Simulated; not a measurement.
## Calculated ¹⁷O NMR of the central transition for ZnP2O6

Cell: a measured structure from the Crystallography Open Database (COD), ions relaxed with PBE at fixed cell.

Space group C2/c (No. 15); a = 9.7340, b = 8.8890, c = 4.9630 Å, β = 108.49°.

| site | Wyckoff | site symmetry | x | y | z |
| --- | --- | --- | --- | --- | --- |
| Zn | 4e | 2 | 0.5000 | 0.6182 | 0.7500 |
| P | 8f | 1 | 0.7120 | 0.9094 | 0.7377 |
| O7 | 8f | 1 | 0.3554 | 0.9899 | 0.5417 |
| O11 | 8f | 1 | 0.8752 | 0.9257 | 0.8393 |
| O15 | 8f | 1 | 0.6488 | 0.7554 | 0.6811 |

One atom of each set is listed; the run and its k-mesh use a cell of 18 atoms with edges of 6.59, 6.59, 4.96 Å.

Level of theory: DFT, PBE, plane waves and PAW, scalar-relativistic, 420 eV cutoff, Γ-centred 4×4×5 k-points, Fermi–Dirac smearing 0.02 eV.

¹⁷O has I = 5/2 and Q = -25.58 mb (Pyykkö 2018); at 35.2 T its Larmor frequency is ν₀ = 203.3 MHz. Only the quadrupole interaction is simulated: positions count from each site's isotropic chemical shift, and J coupling is left out, as are shift anisotropy and dipolar coupling, which fast spinning averages.

(1) What does the ¹⁷O spectrum (fast magic-angle spinning) show for each site?

## Answers

(1) 

| site | first shell | C_Q (MHz) | η | P_Q (MHz) | δ_QIS (ppm) | breadth (kHz) |
| --- | --- | --- | --- | --- | --- | --- |
| O7 | 2 P at 1.61 Å, angle 134° | -8.71 | 0.36 | 8.90 | -11.5 | 5.40 |
| O11 | 1 P at 1.51 Å, 2 Zn at 2.05–2.22 Å | -5.79 | 0.53 | 6.06 | -5.33 | 2.51 |
| O15 | 1 P at 1.49 Å, 1 Zn at 2.00 Å, angle 144° | -6.22 | 0.17 | 6.25 | -5.68 | 2.59 |

δ_QIS = −(ν_Q²/30ν₀²)[I(I+1) − 3/4](1 + η²/3) × 10⁶ ppm with ν_Q = 3|C_Q|/[2I(2I−1)]; it falls as 1/B₀² in ppm, and the breadth as 1/B₀ in kHz.

At O7 V_zz runs parallel to the line that joins its two neighbours (within 2°). At O11 V_zz points along its shortest bond, to P (within 7°). At O15 V_zz points along the shorter of its two bonds, to P (within 8°).

At this cell the principal stresses reach 5 GPa in size with PBE, which can matter for small gradients.

The relaxation (7 steps) took 2.4 min of wall time (2.4 min of CPU time) and 0.66 GiB at its peak, on 1 thread of Arm Neoverse V2 (aarch64; 8 cores open to the job, memory cap 3.0 GiB, no GPU), a shared host with a load of 0.5 a core.
